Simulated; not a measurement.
A plane-wave DFT run (scalar-relativistic PAW potentials unless the input names others): input and command.

```yaml
crystal:
  lattice:
    - [3.8960751505, 0.0, 0.0]
    - [0.0, 3.8960751505, 0.0]
    - [0.0, 0.0, 5.5019999438]
  atoms:
    - { symbol: Al, position: [0.5, 0.5, 0.5] }
    - { symbol: Ga, position: [0.0, 0.0, 0.0] }
    - { symbol: P, position: [-0.016090386, 0.483909614, 0.267172501] }
    - { symbol: P, position: [0.483909614, -0.016090386, 0.764859396] }
basis:
  ecutwfc: "40 Ry/bohr"
kpoints:
  mp_grid: { grid: [8, 8, 6] }
hamiltonian:
  xc: pbe
scf:
  occupations: { method: gaussian, width: 0.05 }
  max_iter: 75
output:
  forces: true
  eigenvalues: true
  stress: true
```

```bash
dft run input.yaml --threads 1 --pin off --max-ram 2560MiB --backend cpu --events-out ev --progress --plain --runs-dir out
```

What will the program do with this input?

The program refuses it, because of a cutoff in the wrong unit (basis.ecutwfc: 420 → "40 Ry/bohr"). With the sound run's settings it is accepted.

Abridged log:
```
Error: YAML parse error: error: line 12 column 12: unknown unit factor `Ry/bohr`
  --> <input>:12:12
   |
10 |     - { symbol: P, position: [0.483909614, -0.016090386, 0.764859396] }
11 | basis:
12 |   ecutwfc: "40 Ry/bohr"
   |            ^ unknown unit factor `Ry/bohr`
13 | kpoints:
14 |   mp_grid: { grid: [8, 8, 6] }
   |
```